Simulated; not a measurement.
# SnS2 (Berndtite-2T) (P-3m1): a series of runs

Runs on SnS2 (Berndtite-2T). Level: PBE. Tasks: single point.

Program: an electronic-structure code. These are calculated values, not measurements. Logs are shortened: lines on timing, memory, paths and dates and some standing lists are left out, and cuts for length are marked.

### Step 1. The structure

Symmetry: P-3m1, No. 164, trigonal system. The conventional cell has a = 3.639 Å, b = 3.639 Å, c = 5.868 Å, α = 90.00°, β = 90.00°, γ = 120.00°. Sn (site symmetry -3m) has 6 S at 2.56 Å as nearest neighbours. S (site symmetry 3m) is surrounded by 3 Sn at 2.56 Å.

### Step 2. Single point, PBE, 21.09 Å³/atom (volume scaled by 0.94)

The input, input.yaml:

```yaml
crystal:
  lattice:
    - [3.5647138496, 0.0, 0.0]
    - [-1.7823569248, 3.087132751, 0.0]
    - [0.0, 0.0, 5.7482112859]
  atoms:
    - { symbol: Sn, position: [0.0, 0.0, 0.0] }
    - { symbol: S, position: [0.6666666667, 0.3333333333, 0.75] }
    - { symbol: S, position: [0.3333333333, 0.6666666667, 0.25] }
kpoints:
  mp_grid: { grid: [8, 8, 5] }
scf:
  occupations: { method: fermi_dirac, width: 0.05 }
hamiltonian:
  xc: pbe
  pseudopotentials: { kind: all_electron, lapw: { basis_error: 0.001 } }
output:
  forces: true
  stress: true
  eigenvalues: true
```

Potentials or basis: all-electron LAPW, scalar-relativistic.

Command:

```
$ dft run input.yaml --threads 2 --pin off --max-ram 6144MiB --backend cpu --events-out ev --progress --plain --runs-dir out
```

Output:

```text
Warning: RAYON_NUM_THREADS=2 ignored (pool sized by the plan → 2); use --threads N
LAPW: plane waves up to 8.077 Å⁻¹, error target 1.0e-3 eV per atom; small_component_spin mean_spin; S in spheres of 1.092 Å, 14 of its electrons in bands, Dirac shells []; Sn in spheres of 1.418 Å, 22 of its electrons in bands, Dirac shells [] (how accurate: hamiltonian.pseudopotentials.lapw.basis_error, Limitations)
Engine: dft, aarch64-unknown-linux-gnu
Pseudopotentials: kind: all_electron
Pseudopotential: Sn, LAPW, valence charge 22, lapw/all_electron/scalar/gaussian/Sn, Koelling and Harmon's equation, gaussian nucleus
Pseudopotential: S, LAPW, valence charge 14, lapw/all_electron/scalar/gaussian/S, Koelling and Harmon's equation, gaussian nucleus
Functional definition: PBE
  parameter kappa = 0.804
  parameter beta = 0.06672455060314922
  exchange = pbe_x(kappa = kappa, mu = beta*pi^2/3)
  correlation = pbe_c(beta = beta)
Crystal: 3 atoms, lattice volume = 63.258 Å³
Basis set: ecut = 248.58181444389712 eV, 573 PW (Γ), exchange–correlation at level 2
Bands: 30, of which v1, the nominal top of the filled ones, is band 25 counted from 1 (24 counted from 0)
Symmetry: 12 space group operations
Space group: P-3m1 (ITA 164), of the structure as read, at distance tolerance 4.0e-5 Å
k-points: 40 of 320
Non-local potential: Sn, projectors of the file, none
Non-local potential: S, projectors of the file, none
Initial density: superposition of atomic densities (chi_scale 0.1, normalization cell, long waves kept (reshape's long-wave potential 0.14 eV rms))
Initial wavefunctions: plane waves of lowest kinetic energy (no species holds an atomic orbital)
Functional: x = pbe(κ = 0.804, μ = 0.2195149727645171), c = pbe(β = 0.06672455060314922)
iter 1 solved again at ethr=2.87e-3 eV; its pass at ethr=1.00e-1 eV (dr2=1.43e0 eV) is discarded
SCF iter   1: F=—  HF=-189816.189225 eV  |F-HF|=—  |Δ(HF+E_count)|=         —  Δρ=3.94e-2  dr2=1.43e0  ethr=2.87e-3  ⟨swp⟩=2.0  Hψ=8280  notcnv=0
preconditioner: auto → Resta (q_TF=auto, 2.623 Å⁻¹)  ε∞=3.1  [insulator: Δε(μ)=2.160 eV  Ē_g=16.549 eV  σ=0.050 eV  W_gap=1.00  n_scr=22 (ndim 8)  ℏωp=23.8 eV  f_vac=0.067  D(μ)=0.00/eV (n_scr^D=0)  ε∞_Penn≈3.1]
SCF iter   2: F=—  HF=-189815.693185 eV  |F-HF|=—  |Δ(HF+E_count)|=   4.96e-1  Δρ=1.68e-2  dr2=2.11e-1  ethr=2.87e-3  ⟨swp⟩=3.0  Hψ=3529  notcnv=0
SCF iter   3: F=—  HF=-189815.659878 eV  |F-HF|=—  |Δ(HF+E_count)|=   3.33e-2  Δρ=7.41e-3  dr2=4.01e-2  ethr=4.22e-4  ⟨swp⟩=2.0  Hψ=3440  notcnv=0
iter 4 solved again at ethr=3.78e-6 eV; its pass at ethr=8.02e-5 eV (dr2=1.89e-3 eV) is discarded
SCF iter   4: F=—  HF=-189815.662997 eV  |F-HF|=—  |Δ(HF+E_count)|=         —  Δρ=1.58e-3  dr2=1.87e-3  ethr=3.78e-6  ⟨swp⟩=2.0  Hψ=5874  notcnv=0
the basis was enlarged: its passes take 1.1 MiB over the memory plan, 2 of 2 planned eigensolver slots
SCF iter   5: F=—  HF=-189815.663479 eV  |F-HF|=—  |Δ(HF+E_count)|=   4.82e-4  Δρ=4.14e-4  dr2=1.14e-4  ethr=3.74e-6  ⟨swp⟩=3.0  Hψ=3346  notcnv=0
SCF iter   6: F=—  HF=-189815.663630 eV  |F-HF|=—  |Δ(HF+E_count)|=   1.51e-4  Δρ=1.76e-4  dr2=2.08e-5  ethr=2.27e-7  ⟨swp⟩=3.0  Hψ=3445  notcnv=0
SCF iter   7: F=—  HF=-189815.663679 eV  |F-HF|=—  |Δ(HF+E_count)|=   4.90e-5  Δρ=3.71e-5  dr2=1.37e-6  ethr=4.17e-8  ⟨swp⟩=3.0  Hψ=3522  notcnv=0
SCF iter   8: F=-189815.663683 eV  HF=-189815.663683 eV  |F-HF|=1.38e-7  |Δ(HF+E_count)|=   3.50e-6  Δρ=9.64e-6  dr2=8.31e-8  ethr=2.73e-9  ⟨swp⟩=3.0  Hψ=3560  notcnv=0
SCF 1 converged in 8 iterations: F = -189815.663683 eV  dr2 = 8.31e-8
SCF converged after 8 iterations
Free energy (F): -189815.663683 eV
Harris-Foulkes:  -189815.663683 eV  (|F-HF|=1.38e-7)
Internal energy: -189815.663683 eV  (E = F + TS)
E sigma→0 (E₀):  -189815.663683 eV
Entropy (-TS):   -0.000000 eV (-0.000 meV/atom)
Fermi energy:    10.116813 eV
--- Per-component energies (eV) ---
  E_band       = -3201.608185
  E_kinetic    = 198614.981403
  E_xc         = -5896.858639
  E_electrostatic = -382533.786447  (all electrons and nuclei)
  E_smearing   = -0.000000  (= −TS)
  E_closure    = 0.000000  (closes the sum)
  E_atoms      = -189802.775228  (free atoms, spherical and without spin; not in F)
  Σ components = -189815.663683   (vs F -189815.663683, Δ=0.00e0)
  Basis errors (estimates in eV, not in F): energy 4.8e-4 per atom: plane waves 4.4e-4 (2.6e-4 summed), levels above the bands 2.9e-63, relativity 3.4e-8, radial functions 3.8e-5, core shells 2.9e-8; eigenvalues (radial functions only) 4.4e-6; not estimated: angular momenta, meshes, grids; target (lapw.basis_error) 1.0e-3; muffin-tin radii S 1.092 Å, Sn 1.418 Å
--- Forces (eV/Å), atoms counted from 1 ---
  atom   1  Sn     0.00000000    -0.00000000     0.00000000
  atom   2  S     -0.00000000     0.00000000    -0.92759795
  atom   3  S      0.00000000    -0.00000000     0.92759795
  max |Σ_I F_I| component: 3.33e-16 eV/Å
--- Stress (GPa, compression-positive) ---
       11.116350       0.000000       0.000000
        0.000000      11.116350      -0.000000
        0.000000       0.000000      10.110731
  P = ⅓ Tr σ = 10.7811 GPa (107.811 kbar)
--- Band table (eV; the first three rows and the last of 40) ---
  k-point 0: bands = ["-195.1409", "-195.1409", "-139.9245", "-139.9245", "-139.9245", "-139.9245", "-139.8841", "-139.8841", "-119.5716", "-75.3752", "-75.3752", "-75.3666", "-11.7293", "-11.7293", "-11.6700", "-11.6340", "-11.6340", "-5.0666", "-2.7236", "3.4524", "8.5940", "8.5940", "8.9096", "8.9096", "9.3172", "11.7122", "13.0173", "14.8823", "14.8823", "18.2363"]
  k-point 1: bands = ["-195.1409", "-195.1409", "-139.9245", "-139.9245", "-139.9245", "-139.9245", "-139.8841", "-139.8841", "-119.5716", "-75.3752", "-75.3752", "-75.3666", "-11.7293", "-11.7293", "-11.6699", "-11.6340", "-11.6340", "-5.0086", "-2.8702", "3.8225", "8.5497", "8.5537", "8.5537", "8.9701", "8.9701", "12.2204", "13.0629", "14.7756", "14.7756", "18.2777"]
  k-point 2: bands = ["-195.1409", "-195.1409", "-139.9245", "-139.9245", "-139.9245", "-139.9245", "-139.8841", "-139.8841", "-119.5716", "-75.3752", "-75.3752", "-75.3666", "-11.7293", "-11.7293", "-11.6697", "-11.6340", "-11.6340", "-4.9001", "-3.1110", "4.6079", "7.3755", "8.5063", "8.5063", "9.0509", "9.0509", "12.7757", "13.1392", "14.6141", "14.6141", "18.2252"]
  k-point 39: bands = ["-195.1409", "-195.1409", "-139.9245", "-139.9245", "-139.9245", "-139.9245", "-139.8841", "-139.8841", "-119.5716", "-75.3760", "-75.3758", "-75.3665", "-11.7886", "-11.7365", "-11.6523", "-11.6192", "-11.5991", "-2.4086", "-2.1005", "1.9303", "4.6757", "5.0548", "5.8519", "8.6303", "8.9090", "12.4351", "14.8467", "15.0676", "16.5635", "17.2729"]
```

Wall time 8 s (2 threads of Arm Neoverse V2, shared host); peak memory 0.37 GiB.

Results:

- Free energy: -189815.6637 eV
- Pressure: 10.8 GPa
- Largest force: 0.928 eV/Å
- Band gap on the k mesh: 1.60 eV, indirect (least direct gap 2.10 eV)

Caveat: spin-orbit coupling is left out, which moves the levels of the heavy elements; an odd mesh through Γ misses points on the zone boundary, where band edges often lie; this functional lacks dispersion, which binds the layers, so the pressure and a relaxed spacing across them are unreliable.

### Step 3. Single point, PBE, 21.53 Å³/atom (volume scaled by 0.96)

input.yaml, as its differences from that of step 2:

```diff
@@ -2,5 +2,5 @@
   lattice:
-    - [3.5647138496, 0.0, 0.0]
-    - [-1.7823569248, 3.087132751, 0.0]
-    - [0.0, 0.0, 5.7482112859]
+    - [3.5898182954, 0.0, 0.0]
+    - [-1.7949091477, 3.1088738388, 0.0]
+    - [0.0, 0.0, 5.7886929809]
   atoms:
```

Potentials or basis: all-electron LAPW, scalar-relativistic.

Command:

```
$ dft run input.yaml --threads 2 --pin off --max-ram 6144MiB --backend cpu --events-out ev --progress --plain --runs-dir out
```

Wall time 8 s (2 threads of Arm Neoverse V2, shared host); peak memory 0.38 GiB.

Results (log left out):

```yaml
Free_energy: -189815.7439 eV
Pressure: 8.4 GPa
Largest_force: 0.681 eV/Å
Band_gap_on_the_k_mesh: 1.56 eV, indirect (least direct gap 2.05 eV)
```

Caveat: spin-orbit coupling is left out, which moves the levels of the heavy elements; an odd mesh through Γ misses points on the zone boundary, where band edges often lie; this functional lacks dispersion, which binds the layers, so the pressure and a relaxed spacing across them are unreliable.

### Step 4. Single point, PBE, 21.98 Å³/atom (volume scaled by 0.98)

input.yaml, as its differences from that of step 3:

```diff
@@ -2,5 +2,5 @@
   lattice:
-    - [3.5898182954, 0.0, 0.0]
-    - [-1.7949091477, 3.1088738388, 0.0]
-    - [0.0, 0.0, 5.7886929809]
+    - [3.6145764453, 0.0, 0.0]
+    - [-1.8072882227, 3.1303150256, 0.0]
+    - [0.0, 0.0, 5.828616263]
   atoms:
```

Command:

```
$ dft run input.yaml --threads 2 --pin off --max-ram 6144MiB --backend cpu --events-out ev --progress --plain --runs-dir out
```

It took 8 s on 2 threads of Arm Neoverse V2, shared host; peak memory 0.38 GiB.

The run converged. Its results:

| Item | Value |
| --- | --- |
| Free energy | -189815.8050 eV |
| Pressure | 6.2 GPa |
| Largest force | 0.455 eV/Å |
| Band gap on the k mesh | 1.51 eV, indirect (least direct gap 2.00 eV) |

Caveat: spin-orbit coupling is left out, which moves the levels of the heavy elements; an odd mesh through Γ misses points on the zone boundary, where band edges often lie; this functional lacks dispersion, which binds the layers, so the pressure and a relaxed spacing across them are unreliable.

### Step 5. Single point, PBE, 22.43 Å³/atom

input.yaml, as its differences from that of step 4:

```diff
@@ -2,5 +2,5 @@
   lattice:
-    - [3.6145764453, 0.0, 0.0]
-    - [-1.8072882227, 3.1303150256, 0.0]
-    - [0.0, 0.0, 5.828616263]
+    - [3.639, 0.0, 0.0]
+    - [-1.8195, 3.1514664444, 0.0]
+    - [0.0, 0.0, 5.868]
   atoms:
```

Command:

```
$ dft run input.yaml --threads 2 --pin off --max-ram 6144MiB --backend cpu --events-out ev --progress --plain --runs-dir out
```

Wall time 8 s (2 threads of Arm Neoverse V2, shared host); peak memory 0.37 GiB.

The run converged. Its results:

- Free energy: -189815.8490 eV
- Pressure: 4.3 GPa
- Largest force: 0.246 eV/Å
- Band gap on the k mesh: 1.47 eV, indirect (least direct gap 1.95 eV)

Caveat: spin-orbit coupling is left out, which moves the levels of the heavy elements; an odd mesh through Γ misses points on the zone boundary, where band edges often lie; this functional lacks dispersion, which binds the layers, so the pressure and a relaxed spacing across them are unreliable.

### Step 6. Single point, PBE, 22.88 Å³/atom (volume scaled by 1.02)

input.yaml, as its differences from that of step 5:

```diff
@@ -2,5 +2,5 @@
   lattice:
-    - [3.639, 0.0, 0.0]
-    - [-1.8195, 3.1514664444, 0.0]
-    - [0.0, 0.0, 5.868]
+    - [3.6631000401, 0.0, 0.0]
+    - [-1.83155002, 3.1723376913, 0.0]
+    - [0.0, 0.0, 5.9068620597]
   atoms:
```

Potentials or basis: all-electron LAPW, scalar-relativistic.

Command:

```
$ dft run input.yaml --threads 2 --pin off --max-ram 6144MiB --backend cpu --events-out ev --progress --plain --runs-dir out
```

Run time: 8 s. Hardware: 2 threads of Arm Neoverse V2, shared host; peak memory 0.37 GiB.

Results (log left out):

```
Free energy            : -189815.8776 eV
Pressure               : 2.6 GPa
Largest force          : 0.055 eV/Å
Band gap on the k mesh : 1.42 eV, indirect (least direct gap 1.86 eV)
```

Caveat: spin-orbit coupling is left out, which moves the levels of the heavy elements; an odd mesh through Γ misses points on the zone boundary, where band edges often lie; this functional lacks dispersion, which binds the layers, so the pressure and a relaxed spacing across them are unreliable.

### Step 7. Single point, PBE, 23.33 Å³/atom (volume scaled by 1.04)

input.yaml, as its differences from that of step 6:

```diff
@@ -2,5 +2,5 @@
   lattice:
-    - [3.6631000401, 0.0, 0.0]
-    - [-1.83155002, 3.1723376913, 0.0]
-    - [0.0, 0.0, 5.9068620597]
+    - [3.6868870705, 0.0, 0.0]
+    - [-1.8434435353, 3.192937864, 0.0]
+    - [0.0, 0.0, 5.9452193816]
   atoms:
```

Command:

```
$ dft run input.yaml --threads 2 --pin off --max-ram 6144MiB --backend cpu --events-out ev --progress --plain --runs-dir out
```

Run time: 8 s. Hardware: 2 threads of Arm Neoverse V2, shared host; peak memory 0.37 GiB.

The run converged. Its results:

```yaml
Free_energy: -189815.8923 eV
Pressure: 1.0 GPa
Largest_force: 0.121 eV/Å
Band_gap_on_the_k_mesh: 1.38 eV, indirect (least direct gap 1.75 eV)
```

Caveat: spin-orbit coupling is left out, which moves the levels of the heavy elements; an odd mesh through Γ misses points on the zone boundary, where band edges often lie; this functional lacks dispersion, which binds the layers, so the pressure and a relaxed spacing across them are unreliable.

### Step 8. Single point, PBE, 23.78 Å³/atom (volume scaled by 1.06)

input.yaml, as its differences from that of step 7:

```diff
@@ -2,5 +2,5 @@
   lattice:
-    - [3.6868870705, 0.0, 0.0]
-    - [-1.8434435353, 3.192937864, 0.0]
-    - [0.0, 0.0, 5.9452193816]
+    - [3.7103710608, 0.0, 0.0]
+    - [-1.8551855304, 3.2132755961, 0.0]
+    - [0.0, 0.0, 5.983088042]
   atoms:
```

Command:

```
$ dft run input.yaml --threads 2 --pin off --max-ram 6144MiB --backend cpu --events-out ev --progress --plain --runs-dir out
```

It took 8 s on 2 threads of Arm Neoverse V2, shared host; peak memory 0.37 GiB.

The run converged. Its results:

- Free energy: -189815.8948 eV
- Pressure: -0.4 GPa
- Largest force: 0.284 eV/Å
- Band gap on the k mesh: 1.34 eV, indirect (least direct gap 1.64 eV)

Caveat: spin-orbit coupling is left out, which moves the levels of the heavy elements; an odd mesh through Γ misses points on the zone boundary, where band edges often lie; this functional lacks dispersion, which binds the layers, so the pressure and a relaxed spacing across them are unreliable.

### Step 9. For comparison

An earlier run on the cell as given: functional PBE; potentials or basis all-electron LAPW, scalar-relativistic; cutoff 237 eV (chosen from the basis error); basis error allowed 0.001 eV/atom; k mesh 8 × 8 × 5; occupations fermi-dirac, width 0.05 eV; no spin polarisation.

- Pressure: 4.3 GPa
- Largest force: 0.246 eV/Å
- Band gap on the k mesh: 1.47 eV, indirect (least direct gap 1.95 eV)
- Loewdin charges: Sn +0.76; S -0.31 e
